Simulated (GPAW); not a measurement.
# Cu2Se (Fm-3m) in GPAW: convergence with k mesh

Aim: find how far k mesh must go before the results for Cu2Se settle, at PBE. This setting moves, with any that are tied to it; all else stays.

Everything below comes from runs of GPAW 26.7.0. Logs are shortened: lines on timing, memory, paths and dates and some standing lists are left out, and cuts for length are marked. The log counts tension as positive stress, the text compression.

## 1. The crystal as given

Symmetry: Fm-3m, No. 225, cubic system. Conventional cell: a = 5.802 Å, b = 5.802 Å, c = 5.802 Å, α = 90.00°, β = 90.00°, γ = 90.00°. Se (site symmetry m-3m) has 8 Cu at 2.51 Å as nearest neighbours. Cu (site symmetry -43m) is surrounded by 4 Se at 2.51 Å.

The cell comes from a database or a generator and needn't be the stable form of this composition.

## 2. With k mesh 2 × 2 × 2

File run.py:

```python
from ase.dft.bandgap import bandgap
from ase.io import read, write
from ase.units import GPa
from gpaw import GPAW, PW

atoms = read('POSCAR')

calc = GPAW(mode=PW(600),
            xc='PBE',
            kpts={'size': (2, 2, 2), 'gamma': True},
            occupations={'name': 'fermi-dirac', 'width': 0.05},
            nbands=28,
            convergence={'density': 1e-05, 'energy': 1e-05},
            maxiter=100,
            txt='gpaw.txt')
atoms.calc = calc
energy = atoms.get_potential_energy()
forces = atoms.get_forces()
stress = atoms.get_stress()
calc.write('gs.gpw')
write('result.traj', atoms)
print(f'Energy: {energy:.6f} eV')
print('Forces (eV/A):')
print(forces.round(4))
print('Stress (GPa):', (stress / GPa).round(3))
print('Fermi level:', round(calc.get_fermi_level(), 4), 'eV')
print(f'Gap: {bandgap(calc)[0]:.4f} eV, direct: {bandgap(calc, direct=True)[0]:.4f} eV')
```

File POSCAR:

```
Cu2Se
1.0
    0.0000000000      2.9010090000      2.9010090000
    2.9010090000      0.0000000000      2.9010090000
    2.9010090000      2.9010090000      0.0000000000
Se Cu
1 2
Direct
    0.0000000000      0.0000000000      0.0000000000
    0.2500000000      0.2500000000      0.2500000000
    0.7500000000      0.7500000000      0.7500000000
```

Potentials or basis: GPAW PAW data sets (gpaw-data 1.2.1), pw.

Launch:

```console
$ OMP_NUM_THREADS=1 python run.py
```

gpaw.txt:

```text
__  _  _
 | _ |_)|_||  |
 |__||  | ||/\| - 26.7.0

Input parameters:
  mode=PW(ecut=600.0),
  convergence={'density': 1e-05, 'energy': 1e-05},
  kpts=MonkhorstPack(size=(2, 2, 2), gamma=True),
  maxiter=100,
  nbands=28,
  occupations=Occupations(name='fermi-dirac', width=0.05),
  xc=XC(name='PBE')

Diagonalizing LCAO Hamiltonian
Converting LCAO to pw mode

                     Cu

            Cu

       Se

Atoms  # Å, Bohr magnetons
|   | symbol |        x |        y |        z |    initial magnetic moments |
|---|--------|----------|----------|----------|-----------------------------|
| 0 |     Se | 0.000000 | 0.000000 | 0.000000 | ( 0.0000,  0.0000,  0.0000) |
| 1 |     Cu | 1.450505 | 1.450505 | 1.450505 | ( 0.0000,  0.0000,  0.0000) |
| 2 |     Cu | 4.351514 | 4.351514 | 4.351514 | ( 0.0000,  0.0000,  0.0000) |

Unit cell  # Å
| periodic |        x |        y |        z |  lengths |    angles |
|----------|----------|----------|----------|----------|-----------|
|      yes | 0.000000 | 2.901009 | 2.901009 | 4.102646 | 60.000000 |
|      yes | 2.901009 | 0.000000 | 2.901009 | 4.102646 | 60.000000 |
|      yes | 2.901009 | 2.901009 | 0.000000 | 4.102646 | 60.000000 |

Number of symmetries: 48
Symmetry operations  # r_c * U_cc + t_c -> r_c
|    | kind |            matrix            |
|----|------|------------------------------|
|  0 |  σ   |  1, 0, 0,  1, 0,-1,  1,-1, 0 |
|  1 |  C2  |  1, 0, 0,  1,-1, 0,  1, 0,-1 |
|  2 |  E   |  1, 0, 0,  0, 1, 0,  0, 0, 1 |
|  3 |  σ   |  1, 0, 0,  0, 0, 1,  0, 1, 0 |
|  4 |  C4  |  1, 0,-1,  1, 0, 0,  1,-1, 0 |
|  5 |  S6  |  1, 0,-1,  1,-1, 0,  1, 0, 0 |
|  6 |  σ   |  1, 0,-1,  0, 1,-1,  0, 0,-1 |
|  7 |  C3  |  1, 0,-1,  0, 0,-1,  0, 1,-1 |
|  8 |  S6  |  1,-1, 0,  1, 0, 0,  1, 0,-1 |
|  9 |  C4  |  1,-1, 0,  1, 0,-1,  1, 0, 0 |
| 10 |  C3  |  1,-1, 0,  0,-1, 1,  0,-1, 0 |
| 11 |  σ   |  1,-1, 0,  0,-1, 0,  0,-1, 1 |
| 12 |  σ   |  0, 1, 0,  1, 0, 0,  0, 0, 1 |
| 13 |  C4  |  0, 1, 0,  0, 1,-1, -1, 1, 0 |
| 14 |  C3  |  0, 1, 0,  0, 0, 1,  1, 0, 0 |
| 15 |  S6  |  0, 1, 0, -1, 1, 0,  0, 1,-1 |
| 16 |  C2  |  0, 1,-1,  1, 0,-1,  0, 0,-1 |
| 17 |  σ   |  0, 1,-1,  0, 1, 0, -1, 1, 0 |
| 18 |  S4  |  0, 1,-1,  0, 0,-1,  1, 0,-1 |
[... 136 lines left out ...]
occupation numbers:
  Fermi-Dirac:
    width: 0.0500  # eV

poisson solver:
  ecut: 4800.0  # eV

xc functional:
  name: PBE with 2 nearest neighbor stencil

convergence criteria:
- Maximum integral of absolute [dens]ity change: 1e-05 electrons / valence electron
- Maximum [total energy] change in last 3 cyles: 1e-05 eV / valence electron
- Maximum integral of absolute [eigenst]ate change: 4e-08 eV^2 / valence electron
maximum number of iterations: 100

SCF iterations
|iter     | |      energy | eigst |  dens |
|---------|-|-------------|-------|-------|
|iter:   1| |  -11.152268 | +0.18 |       |
|iter:   2| |  -10.204998 | -2.09 | -0.95 |
|iter:   3| |   -9.424699 | -1.71 | -1.13 |
|iter:   4| |   -9.363461 | -2.96 | -1.59 |
|iter:   5| |   -9.330656 | -3.33 | -1.78 |
|iter:   6| |   -9.328163 | -4.42 | -2.19 |
|iter:   7| |   -9.327882 | -4.77 | -2.45 |
|iter:   8| |   -9.327927 | -6.44 | -3.50 |
|iter:   9| |   -9.327926c| -7.17 | -3.90 |
|iter:  10| |   -9.327919c| -8.18c| -4.45 |
|iter:  11| |   -9.327917c| -7.70c| -5.01c|

Converged in 11 steps
Energy contributions relative to reference atoms: (reference = -156146.435813)

Energy contributions:
  Kinetic:           4.474500
  Coulomb:          -4.742762
  Zero:              0.009800
  External:          0.000000
  Xc:               -9.047058
  Entropy:          -0.044795
  Spinorbit:         0.000000
  ----------------------------
  Free energy:      -9.350314
  Extrapolated:     -9.327917

dipole moment: (-21.334986, -21.334986, -21.334986)  # |e|*Ang

Fermi level: 7.508
Eigenvalues  # (at kpt = [0.000, 0.000, 0.000])
| band index |      eig [eV] | occ [0-2] |
|------------|---------------|-----------|
|          0 |        -7.512 |     2.000 |
|        ... |               |           |
|          7 |         4.749 |     2.000 |
|          8 |         4.749 |     2.000 |
|          9 |         5.116 |     2.000 |
|         10 |         5.116 |     2.000 |
|         11 |         6.413 |     2.000 |
|         12 |         7.507 |     1.001 |
[... 8 lines left out ...]
|         21 |        17.026 |     0.000 |
|         22 |        17.416 |     0.000 |
|        ... |               |           |
|         27 |        29.923 |     0.000 |

No gap
No difference between direct/indirect transitions

Forces  # eV/Ang
|       x |       y |       z |
|---------|---------|---------|
| 0.00000 | 0.00000 | 0.00000 |  # Se   0
| 0.00000 | 0.00000 | 0.00000 |  # Cu   1
| 0.00000 | 0.00000 | 0.00000 |  # Cu   2

Stress tensor  # eV/Ang^3
|         x |         y |         z |
|-----------|-----------|-----------|
| -0.050869 |  0.000000 |  0.000000 |
|  0.000000 | -0.050869 |  0.000000 |
|  0.000000 |  0.000000 | -0.050869 |

# Writing to gs.gpw (mode='')
```

stdout:

```text
Energy: -9.327917 eV
Forces (eV/A):
[[0. 0. 0.]
 [0. 0. 0.]
 [0. 0. 0.]]
Stress (GPa): [-8.15 -8.15 -8.15  0.    0.    0.  ]
Fermi level: 7.5076 eV
Gap: 0.0000 eV, direct: 0.0000 eV
```

Run time: 4.9 s. Hardware: 1 thread of Arm Neoverse V2, shared host; peak memory 0.15 GiB.

What came out:

```yaml
Free_energy: -9.3503 eV
Pressure: 8.2 GPa
Band_gap_on_the_k_mesh: none (metal or under the smearing width)
```

## 3. With k mesh 3 × 3 × 3

run.py, as its differences from that of step 2:

```diff
@@ -9,3 +9,3 @@
             xc='PBE',
-            kpts={'size': (2, 2, 2), 'gamma': True},
+            kpts={'size': (3, 3, 3), 'gamma': True},
             occupations={'name': 'fermi-dirac', 'width': 0.05},
```

POSCAR is that of step 2.

Potentials or basis: GPAW PAW data sets (gpaw-data 1.2.1), pw.

Launch:

```console
$ OMP_NUM_THREADS=1 python run.py
```

It took 6 s on 1 thread of Arm Neoverse V2, shared host; peak memory 0.15 GiB.

What came out:

| Quantity | Value |
| --- | --- |
| Free energy | -10.4036 eV |
| Pressure | 3.3 GPa |
| Band gap on the k mesh | none (metal or under the smearing width) |

## 4. With k mesh 4 × 4 × 4

run.py, as its differences from that of step 3:

```diff
@@ -9,3 +9,3 @@
             xc='PBE',
-            kpts={'size': (3, 3, 3), 'gamma': True},
+            kpts={'size': (4, 4, 4), 'gamma': True},
             occupations={'name': 'fermi-dirac', 'width': 0.05},
```

POSCAR is that of step 3.

Launch:

```console
$ OMP_NUM_THREADS=1 python run.py
```

Run time: 8.9 s. Hardware: 1 thread of Arm Neoverse V2, shared host; peak memory 0.15 GiB.

What came out:

```
Free energy            : -10.6583 eV
Pressure               : 2.5 GPa
Band gap on the k mesh : none (metal or under the smearing width)
```

## 5. With k mesh 5 × 5 × 5

run.py, as its differences from that of step 4:

```diff
@@ -9,3 +9,3 @@
             xc='PBE',
-            kpts={'size': (4, 4, 4), 'gamma': True},
+            kpts={'size': (5, 5, 5), 'gamma': True},
             occupations={'name': 'fermi-dirac', 'width': 0.05},
```

POSCAR is that of step 4.

Launch:

```console
$ OMP_NUM_THREADS=1 python run.py
```

Wall time 10 s (1 thread of Arm Neoverse V2, shared host); peak memory 0.16 GiB.

Results (log left out):

```yaml
Free_energy: -10.7411 eV
Pressure: 2.2 GPa
Band_gap_on_the_k_mesh: none (metal or under the smearing width)
```

## 6. With k mesh 6 × 6 × 6

run.py, as its differences from that of step 5:

```diff
@@ -9,3 +9,3 @@
             xc='PBE',
-            kpts={'size': (5, 5, 5), 'gamma': True},
+            kpts={'size': (6, 6, 6), 'gamma': True},
             occupations={'name': 'fermi-dirac', 'width': 0.05},
```

POSCAR is that of step 5.

Potentials or basis: GPAW PAW data sets (gpaw-data 1.2.1), pw.

Launch:

```console
$ OMP_NUM_THREADS=1 python run.py
```

Run time: 15 s. Hardware: 1 thread of Arm Neoverse V2, shared host; peak memory 0.16 GiB.

It converged, with:

| Item | Value |
| --- | --- |
| Free energy | -10.7720 eV |
| Pressure | 2.1 GPa |
| Band gap on the k mesh | none (metal or under the smearing width) |

## 7. With k mesh 7 × 7 × 7

run.py, as its differences from that of step 6:

```diff
@@ -9,3 +9,3 @@
             xc='PBE',
-            kpts={'size': (6, 6, 6), 'gamma': True},
+            kpts={'size': (7, 7, 7), 'gamma': True},
             occupations={'name': 'fermi-dirac', 'width': 0.05},
```

POSCAR is that of step 6.

Launch:

```console
$ OMP_NUM_THREADS=1 python run.py
```

Run time: 17 s. Hardware: 1 thread of Arm Neoverse V2, shared host; peak memory 0.16 GiB.

It converged, with:

```
Free energy            : -10.7851 eV
Pressure               : 2.1 GPa
Band gap on the k mesh : none (metal or under the smearing width)
```

## 8. With k mesh 9 × 9 × 9

run.py, as its differences from that of step 7:

```diff
@@ -9,3 +9,3 @@
             xc='PBE',
-            kpts={'size': (7, 7, 7), 'gamma': True},
+            kpts={'size': (9, 9, 9), 'gamma': True},
             occupations={'name': 'fermi-dirac', 'width': 0.05},
```

POSCAR is that of step 7.

Launch:

```console
$ OMP_NUM_THREADS=1 python run.py
```

Wall time 28 s (1 thread of Arm Neoverse V2, shared host); peak memory 0.18 GiB.

The run converged. Its results:

| Property | Result |
| --- | --- |
| Free energy | -10.7943 eV |
| Pressure | 2.1 GPa |
| Band gap on the k mesh | none (metal or under the smearing width) |

## 9. With k mesh 11 × 11 × 11

run.py, as its differences from that of step 8:

```diff
@@ -9,3 +9,3 @@
             xc='PBE',
-            kpts={'size': (9, 9, 9), 'gamma': True},
+            kpts={'size': (11, 11, 11), 'gamma': True},
             occupations={'name': 'fermi-dirac', 'width': 0.05},
```

POSCAR is that of step 8.

Potentials or basis: GPAW PAW data sets (gpaw-data 1.2.1), pw.

Launch:

```console
$ OMP_NUM_THREADS=1 python run.py
```

Wall time 43 s (1 thread of Arm Neoverse V2, shared host); peak memory 0.2 GiB.

The run converged. Its results:

```
Free energy            : -10.7970 eV
Pressure               : 2.1 GPa
Band gap on the k mesh : none (metal or under the smearing width)
```

## 10. Result

| k mesh | energy less the tightest run, at zero smearing (meV/atom) | pressure (GPa) | SCF cycles | CPU time (s) | peak memory (GiB) |
| --- | --- | --- | --- | --- | --- |
| 2 × 2 × 2 | 489.39 | 8.15 | 11 | 4.9 | 0.15 |
| 3 × 3 × 3 | 133.51 | 3.30 | 12 | 6 | 0.15 |
| 4 × 4 × 4 | 47.20 | 2.48 | 11 | 8.9 | 0.15 |
| 5 × 5 × 5 | 19.07 | 2.23 | 11 | 10 | 0.16 |
| 6 × 6 × 6 | 8.56 | 2.13 | 11 | 15 | 0.16 |
| 7 × 7 × 7 | 4.10 | 2.09 | 10 | 17 | 0.16 |
| 9 × 9 × 9 | 0.96 | 2.07 | 10 | 28 | 0.18 |
| 11 × 11 × 11 | 0.00 | 2.07 | 10 | 43 | 0.2 |

Against the tightest run, the energy stays within 1 meV/atom from 9 × 9 × 9 on; the pressure stays within 0.1 GPa from 6 × 6 × 6 on. Meshes of other sizes hit other points, so gaps and Fermi surfaces needn't settle smoothly. The tightest run that finished is the yardstick and may itself not be fully converged.

Caveats: with these Cu and Au data sets, volumes or pressures lay over 1.5 % or 2 GPa off other programs in two to four cells of ten; the run has no spin polarisation.
